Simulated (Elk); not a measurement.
**MgPd: near-edge spectrum at the Mg K edge**

```
Mg Pd
1.0
     3.15538    0.00000    0.00000
     0.00000    3.15538    0.00000
     0.00000    0.00000    3.15538
Mg Pd
1 1
Direct
  0.00000 0.00000 0.00000
  0.50000 0.50000 0.50000
```

Atom numbers follow the list: Mg1, Pd2.

The cell is the one relaxed in the Materials Project (mp-506), not relaxed further here; entries there can be hypothetical.

Spin polarisation is left out, and whether a magnetic state lies lower isn't shown here.

Level of theory: DFT, PBE, all-electron APW+lo, Dirac cores, scalar-relativistic bands in Elk 11.2.3 with local patches.

The runs use a Γ-centred 10×10×10 k mesh, Fermi–Dirac smearing of 0.272 eV, R·Kmax = 8 on the mean sphere radius, lmax = 10, no spin polarisation; Elk's stock basis has no local orbital for empty d or f shells, so empty levels can lie too high; no run of a second program bears this one out, and levels, gaps and moments can depend on Elk's basis and start.

The Mg 1s shell is put among the bands by a local orbital, and Im ε is summed over dipole transitions between independent particles: no core hole and no many-body shifts, Lorentzian width 0.27 eV, then smoothed by a Gaussian of σ = 0.45 eV. The mean is that of the xx, yy and zz components. Energies count from the threshold (the core level to the lowest empty state), 1255 eV on the Kohn–Sham scale; measured edges lie higher. Heights depend on the basis, and the smearing of the occupations adds weight just under the threshold. Peak positions grow less certain, by 1 to 2 eV, past some 12 eV over an onset, and fine ripples come from the finite k mesh.

Question: Where do the distinct peaks (prominence of 5 units or more within the range shown) of the orientation-averaged spectrum lie (height, with the largest as 100)?

Answer: 1.1 eV (25), 7.9 eV (65), 14.9 eV (100).

Question: Tabulate the spectrum, scaled to 100 at the maximum of the mean.

Answer: 
| E − threshold (eV) | mean |
| --- | --- |
| -1.5 | 2 |
| -0.7 | 7 |
| 0.1 | 17 |
| 0.9 | 25 |
| 1.7 | 25 |
| 2.5 | 23 |
| 3.3 | 18 |
| 4.1 | 21 |
| 4.9 | 23 |
| 5.7 | 30 |
| 6.5 | 42 |
| 7.3 | 58 |
| 8.0 | 64 |
| 8.8 | 55 |
| 9.6 | 50 |
| 10.4 | 50 |
| 11.2 | 49 |
| 12.0 | 51 |
| 12.8 | 60 |
| 13.6 | 73 |
| 14.4 | 92 |
| 15.2 | 92 |
| 16.0 | 73 |
| 16.8 | 77 |
| 17.6 | 73 |

Timing: the Elk run behind this (2 atoms in its input) needed 92 s of wall time on one thread (processor not recorded).
